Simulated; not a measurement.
## Structures of MoN$_{2}$: which is lowest?

Plane-wave DFT with scalar-relativistic PAW potentials, cutoff 420 eV, Γ-centred meshes chosen by cell and gap, Gaussian smearing with energies taken to zero width. Every cell was relaxed (cell and atoms) in a run of its own, within the symmetry of its start. Functional: PBEsol.

Relaxed structures (starts from databases or built by putting these elements on another compound's sites):
A. Cmc2_1, 6 atoms in the computed cell, a = 2.834 Å, b = 9.058 Å, c = 4.129 Å; sites (symmetry × multiplicity) Mo m.. × 4, N m.. × 4 + m.. × 4; start: built
B. C2/m, 6 atoms in the computed cell, a = 10.798 Å, b = 3.504 Å, c = 3.718 Å, β = 99.8°; sites (symmetry × multiplicity) Mo m × 4, N m × 4 + m × 4; start: database

Q: Rank them by energy. Could pressure change the order?

A:
```tsv
structure	group	E − E(lowest) (meV/atom)	V (Å³/atom)	gap on mesh (eV)
A	Cmc2_1	0.0	8.83	0.00
B	C2/m	168	11.55	0.00
```

A is lowest, 168 meV/atom under B. The lowest is also the densest of these, so pressure wouldn't bring one of the others in at first order. Other structures may lie lower than all of these, and vibrations aren't counted.

Cost: of two timed runs behind this (PBEsol cell relaxation; inputs of 6 atoms), the shorter took 75 s of wall time and the longer 6.2 min, on one thread of AMD EPYC 9R45 (Zen 5) or Arm Neoverse V1. The hosts were shared, so the times are rough. The program was a development build.
